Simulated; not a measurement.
Ga2O3:

```
CELL_PARAMETERS angstrom
2.58793 1.46547 4.36517
-2.35919 1.54186 4.21337
0.18053 -3.38036 4.40910
ATOMIC_POSITIONS crystal
Ga 0.32497 0.37031 0.35198
Ga 0.14725 0.14440 0.13974
Ga 0.64084 0.65814 0.63337
Ga 0.84656 0.85934 0.85638
O 0.55723 0.95958 0.24782
O 0.24925 0.55421 0.94763
O 0.95847 0.24755 0.54997
O 0.44957 0.04090 0.75391
O 0.74629 0.43623 0.08054
O 0.07956 0.72935 0.43867
```

* Program: an electronic-structure code
* Task: relaxation of cell and atoms
* Functional: LDA
* Potentials or basis: built-in PAW
* Cutoff: 420 eV (not typed: the program's choice for these potentials)
* k mesh: 7 × 7 × 6
* Occupations: fermi-dirac, width 0.05 eV
* Spin: no spin polarisation

At the start: volume 10.44 Å³/atom.

Problem. Where does the relaxation end?

Solution. It ends after 10 steps and the volume is 9.41 Å³/atom (-9.9 %); space group R-3c (No. 167, to 0.05 Å).

The path:
```csv
step,energy change (eV),largest force (eV/Å),volume (Å³)
1,0.0000,4.5281,104.41
2,-1.3772,2.9181,100.23
3,-2.2726,1.2622,96.23
4,-2.4616,0.0715,94.33
5,-2.4650,0.0080,94.21
6,-2.4507,0.0073,94.21
7,-2.4527,0.0021,94.10
8,-2.4520,0.0015,94.10
9,-2.4519,0.0002,94.11
10,-2.4520,0.0002,94.11
```

Final structure:
```yaml
crystal:
  lattice:
    - [2.47522, 1.42872, 4.43518]
    - [-2.47469, 1.42874, 4.43533]
    - [0.00029, -2.85803, 4.43510]
  atoms:
    - { symbol: Ga, position: [0.35576, 0.35576, 0.35576] }
    - { symbol: Ga, position: [0.14423, 0.14424, 0.14424] }
    - { symbol: Ga, position: [0.64424, 0.64424, 0.64424] }
    - { symbol: Ga, position: [0.85577, 0.85576, 0.85576] }
    - { symbol: O, position: [0.55279, 0.94721, 0.25000] }
    - { symbol: O, position: [0.25000, 0.55279, 0.94721] }
    - { symbol: O, position: [0.94721, 0.25000, 0.55279] }
    - { symbol: O, position: [0.44721, 0.05279, 0.75000] }
    - { symbol: O, position: [0.75000, 0.44721, 0.05279] }
    - { symbol: O, position: [0.05279, 0.75000, 0.44721] }
```

Caveat: the plane-wave basis is chosen anew once the cell has moved, so the energies of steps on either side of that aren't comparable; the pressure holds a Pulay correction of +1.2 GPa for the finite cutoff; the PAW data sets come from PBE, with cores solved anew for the run's functional, which leaves a small shift of forces and pressure.

Run time: the LDA cell relaxation behind this (10 atoms in its input) needed 5.7 min (wall time) on 4 threads of Arm Neoverse V2, with a peak memory of 0.86 GiB. Command: `dft run input.yaml --threads 4 --pin off --max-ram 11264MiB --backend cpu --events-out ev --progress --plain --runs-dir out`. The host was shared with other jobs. The program was a development build.
